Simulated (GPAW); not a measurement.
Runs of GPAW 26.7.0 on CSO. It takes space group Cm (No. 8, monoclinic). Conventional cell: a = 5.201 Å, b = 7.256 Å, c = 4.245 Å, α = 90.00°, β = 102.67°, γ = 90.00°. Around S (site symmetry m) lie 1 C at 1.56 Å. O (site symmetry m) has 1 C at 1.18 Å as nearest neighbours. Around C (site symmetry m) lie 1 O at 1.18 Å. The cell comes from a database or a generator and needn't be the stable form of this composition.

| task | level | potentials or basis | smearing | response ecut | maxiter | response k mesh | response bands | kernels | gap on the mesh (eV) | pressure (GPa) | largest force (eV/Å) |
| --- | --- | --- | --- | --- | --- | --- | --- | --- | --- | --- | --- |
| dielectric tensor | PBEsol | PAW data sets generated in the run's folder for this functional, pw | fermi-dirac 0.001 eV | 80 eV | 150 | 9 × 9 × 9 | 38 | ["RPA", "Bootstrap", "ALDA_X"] | 4.95 | - | - |
| single point | PBEsol | PAW data sets generated in the run's folder for this functional, pw | fermi-dirac 0.05 eV | - | 120 | - | - | - | 4.95 | -1.6 | 0.88 |
| single point | LDA | the program's PAW data sets (release 1.2.1) made for this functional, pw | fermi-dirac 0.05 eV | - | 120 | - | - | - | 4.83 | (a) | 1.20 |
| dielectric tensor | LDA | the program's PAW data sets (release 1.2.1) made for this functional, pw | fermi-dirac 0.001 eV | 80 eV | 150 | 9 × 9 × 9 | 38 | ["RPA", "ALDA", "LR0.2"] | 4.83 | - | - |

Alike in all rows: no spin polarisation; cell as given; k mesh 5 × 5 × 5; cutoff (eV) 600.

Problem. Estimate the missing entries.

Solution. (a) -3.3.

Caveats: an odd mesh through Γ misses points on the zone boundary, where band edges often lie; the long-wavelength limit can be off by a per cent or two (some runs); the cutoff is short for stress and forces, so pressures can be off by a GPa or more (some runs).

Runs at the PBE level aren't shown here.

Time and hardware: 4 timed runs behind this (inputs of 3 atoms) needed 28 s to 14 min of wall time each, on one thread of Arm Neoverse V1 or Arm Neoverse V2. Of these: PBEsol single point, 28 s; LDA single point, 32 s. This isn't a like-for-like benchmark. The hosts were shared, so the times are rough.
